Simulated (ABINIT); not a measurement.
# TiPd (Pm-3m) in ABINIT: optical spectrum with PBEsol

Aim: the optical spectrum of TiPd with PBEsol.

All numbers are computed with ABINIT 10.8.3 (patched build); they aren't measurements. Logs are shortened: lines on timing, memory, paths and dates and some standing lists are left out, and cuts for length are marked. The log counts tension as positive stress, the text compression.

**1. The crystal as given**

Symmetry: Pm-3m, No. 221, cubic system. The conventional cell has a = 3.180 Å, b = 3.180 Å, c = 3.180 Å, α = 90.00°, β = 90.00°, γ = 90.00°. Pd (site symmetry m-3m) is surrounded by 8 Ti at 2.75 Å. Around Ti (site symmetry m-3m) lie 8 Pd at 2.75 Å.

**2. Optical spectrum, PBEsol**

run.abi

```
ndtset 3

pp_dirpath "./"
pseudos "Pd.upf, Ti.upf"

acell 6.0093290763 6.0093290763 6.0093290763
rprim
     1.0000000000     0.0000000000     0.0000000000
     0.0000000000     1.0000000000     0.0000000000
     0.0000000000     0.0000000000     1.0000000000
ntypat 2
znucl 46 22
natom 2
typat 1 2
xred
            0.0            0.0            0.0
            1/2            1/2            1/2

ecut 38.0

ngkpt 12 12 12
nshiftk 1
shiftk 0.5 0.5 0.5
istwfk *1

ixc -116133

occopt 7
tsmear 0.00734986

nstep 80

iomode 3
prteig 0
prtebands 0

nband1 19
tolvrs1 1.0e-12
prtden1 1
prtwf1 0
kptopt1 1

iscf2 -3
getden2 1
nband2 27
nbdbuf2 4
tolwfr2 1.0e-12
nstep2 120
prtden2 0
kptopt2 1

optdriver3 8
wfk_task3 "wfk_optics_fullbz"
getwfk3 2
nband3 23
kptopt3 1
prtevk3 1
inclvkb3 2
```

optic.abi

```
&FILES
 ddkfile_1 = 'runo_DS3_1_EVK.nc',
 ddkfile_2 = 'runo_DS3_2_EVK.nc',
 ddkfile_3 = 'runo_DS3_3_EVK.nc',
 wfkfile = 'runo_DS3_WFK.nc'
/
&PARAMETERS
 broadening = 0.007350,
 domega = 0.002,
 maxomega = 0.8,
 scissor = 0.000000,
 tolerance = 0.002
/
&COMPUTATIONS
 num_lin_comp = 1,
 lin_comp = 11,
 num_nonlin_comp = 0
/
```

Potentials or basis: PseudoDojo NC SR PBEsol v0.4.1 standard.

On the command line:

```console
abinit run.abi > log 2>&1
optic optic.abi > optic.log 2>&1
```

run.abo:

```text
.Version 10.8.3 of ABINIT
 DATASET    1 : space group Pm -3 m (#221); Bravais cP (primitive cubic)
================================================================================
 Values of the parameters that define the memory need for DATASET  1.
     intxc =       0    ionmov =       0      iscf =       7    lmnmax =       6
     lnmax =       6     mgfft =      36  mpssoang =       3    mqgrid =    3001
     natom =       2  nloc_mem =       1    nspden =       1   nspinor =       1
    nsppol =       1      nsym =      48    n1xccc =    2501    ntypat =       2
    occopt =       7   xclevel =       2
       mpw =        2451          nfft =       46656          nkpt =          56
================================================================================
================================================================================
[... 13 lines left out ...]
 DATASET    3 : space group Pm -3 m (#221); Bravais cP (primitive cubic)
================================================================================
 Values of the parameters that define the memory need for DATASET  3.
     intxc =       0    ionmov =       0      iscf =       7    lmnmax =       6
     lnmax =       6     mgfft =      36  mpssoang =       3    mqgrid =    3001
     natom =       2  nloc_mem =       1    nspden =       1   nspinor =       1
    nsppol =       1      nsym =      48    n1xccc =    2501    ntypat =       2
    occopt =       7   xclevel =       2
       mpw =        2451          nfft =       46656          nkpt =          56
================================================================================
================================================================================

--------------------------------------------------------------------------------
------------- Echo of variables that govern the present computation ------------
--------------------------------------------------------------------------------
 -outvars: echo values of preprocessed input variables --------
            acell      6.0093290763E+00  6.0093290763E+00  6.0093290763E+00 Bohr
              amu      1.06420000E+02  4.78800000E+01
             ecut      3.80000000E+01 Hartree
           getden1          0
           getden2          1
           getden3          0
           getwfk1          0
           getwfk2          0
           getwfk3          2
             iscf1          7
             iscf2         -3
             iscf3          7
              ixc     -116133
           jdtset        1    2    3
                       outvar_i_n : Printing only first  50 k-points.
         kptrlatt       12    0    0      0   12    0      0    0   12
          kptrlen      7.21119489E+01
            natom           2
            nband1         19
            nband2         27
            nband3         23
           nbdbuf1          0
           nbdbuf2          4
           nbdbuf3          0
           ndtset           3
            ngfft          36      36      36
             nkpt          56
            nstep1         80
            nstep2        120
[... 308 lines left out ...]
 Eigenvalues (hartree) for nkpt=  56  k points:
 kpt#   1, nband= 27, wtk=  0.00463, kpt=  0.0417  0.0417  0.0417 (reduced coord)
  -2.69524   -1.67658   -1.43589   -1.43589   -1.43588   -0.80437   -0.80434   -0.80434
   0.16302    0.24351    0.24351    0.31812    0.31812    0.31993    0.44523    0.44523
   0.50052    0.50591    0.50591    0.71939    0.71939    0.72229    0.98652    0.98652
   1.05688    1.07912    1.07912
      occupation numbers for kpt#   1
   2.00000    2.00000    2.00000    2.00000    2.00000    2.00000    2.00000    2.00000
   2.00000    2.00000    2.00000    2.00000    2.00000    2.00000    0.00189    0.00189
   0.00000    0.00000    0.00000    0.00000    0.00000    0.00000    0.00000    0.00000
   0.00000    0.00000    0.00000
 prteigrs : prtvol=0 or 1, do not print more k-points.

--- !EnergyTerms
iteration_state     : {dtset: 2, }
comment             : Components of total free energy in Hartree
kinetic             :  6.86398956160456E+01
hartree             :  4.06846771794616E+01
xc                  : -2.90912225593711E+01
Ewald energy        : -1.39307694602065E+02
psp_core            :  5.65992041450655E+00
local_psp           : -1.42437495030568E+02
non_local_psp       :  1.65645953137804E+00
internal            : -1.94195459450613E+02
'-kT*entropy'       : -2.41669459240458E-03
total_energy        : -1.94197876145205E+02
...

--- !EnergyTermsDC
iteration_state     : {dtset: 2, }
comment             : '"Double-counting" decomposition of free energy'
band_energy         : -1.78730178307633E+01
Ewald energy        : -1.39307694602065E+02
psp_core            :  5.65992041450655E+00
xc_dc               : -4.26746671215663E+01
internal            : -1.94195459139888E+02
'-kT*entropy'       : -2.41669459240458E-03
total_energy_dc     : -1.94197875834481E+02
...

================================================================================
== DATASET  3 ==================================================================

--- !DatasetInfo
iteration_state: {dtset: 3, }
dimensions: {natom: 2, nkpt: 56, mband: 23, nsppol: 1, nspinor: 1, nspden: 1, mpw: 2451, }
cutoff_energies: {ecut:  38.0, pawecutdg:  -1.0, }
electrons: {nelect:   3.00000000E+01, charge:   0.00000000E+00, occopt:   7.00000000E+00, tsmear:   7.34986000E-03, }
meta: {optdriver: 8, wfk_task: 7, }
...

 mkfilename : getwfk/=0, take file _WFK from output of DATASET   2.

--------------------------------------------------------------------------------

 Computation of velocity matrix elements (DDK)

 Parameters extracted from the Abinit header:
    ecut:     38.0
    nkpt:    1728
    mband:   27
    nsppol:  1
    nspinor: 1
    useylm:  0
    inclvkb: 2
    bmin: 1, bmax: 27
    Computing diagonal and off-diagonal matrix elements
    Between band index bmin: 1, bmax: 27

== END DATASET(S) ==============================================================
================================================================================

 -outvars: echo values of variables after computation  --------
            acell      6.0093290763E+00  6.0093290763E+00  6.0093290763E+00 Bohr
           etotal1    -1.9419787583E+02
           etotal2    -1.9419787583E+02
           etotal3     0.0000000000E+00
            fcart1    -0.0000000000E+00 -0.0000000000E+00 -0.0000000000E+00
                      -0.0000000000E+00 -0.0000000000E+00 -0.0000000000E+00
            fcart3     0.0000000000E+00  0.0000000000E+00  0.0000000000E+00
                       0.0000000000E+00  0.0000000000E+00  0.0000000000E+00
           strten1     2.4582135916E-04  2.4582135916E-04  2.4582135916E-04
                       0.0000000000E+00  0.0000000000E+00  0.0000000000E+00
           strten3     0.0000000000E+00  0.0000000000E+00  0.0000000000E+00
                       0.0000000000E+00  0.0000000000E+00  0.0000000000E+00
           xangst      0.0000000000E+00  0.0000000000E+00  0.0000000000E+00
                       1.5899999989E+00  1.5899999989E+00  1.5899999989E+00
             xred      0.0000000000E+00  0.0000000000E+00  0.0000000000E+00
                       5.0000000000E-01  5.0000000000E-01  5.0000000000E-01
 Calculation completed.
```

Wall time 3.5 min (1 thread of AMD EPYC 9R45 (Zen 5), shared host); peak memory 2 GiB.

Results:

```
Free energy : -5284.3934 eV
Pressure    : -7.2 GPa
```

Dielectric function (mean over the directions given):
| energy (eV) | real part | imaginary part |
| --- | --- | --- |
| 0.33 | 35.38 | 45.58 |
| 0.98 | 5.13 | 23.23 |
| 1.63 | 6.76 | 8.52 |
| 2.29 | 9.74 | 9.87 |
| 2.94 | 11.14 | 9.05 |
| 3.70 | 7.57 | 20.89 |
| 4.35 | -4.34 | 14.00 |
| 5.01 | -4.31 | 10.13 |
| 5.66 | -4.24 | 6.02 |
| 6.31 | -3.28 | 3.96 |
| 7.08 | -1.25 | 2.47 |
| 7.73 | -0.64 | 3.70 |
| 8.38 | -1.42 | 2.86 |
| 9.03 | -0.92 | 2.18 |
| 9.69 | -0.43 | 1.41 |
| 10.45 | -0.28 | 1.61 |
| 11.10 | 0.37 | 1.67 |
| 11.76 | 0.09 | 1.76 |
| 12.41 | 0.08 | 1.58 |
| 13.06 | 0.30 | 1.43 |
| 13.82 | 0.17 | 1.59 |
| 14.48 | 0.28 | 1.45 |
| 15.13 | 0.30 | 1.47 |
| 15.78 | 0.17 | 1.32 |
| 16.44 | 0.28 | 1.12 |
| 17.20 | 0.40 | 1.34 |
| 17.85 | 0.38 | 1.36 |
| 18.50 | -0.01 | 1.40 |
| 19.16 | 0.12 | 1.08 |
| 19.92 | 0.02 | 1.08 |

Caveat: the intraband (Drude) term is left out; spectra need much finer meshes, so this one isn't converged; independent-particle spectra lack excitons.
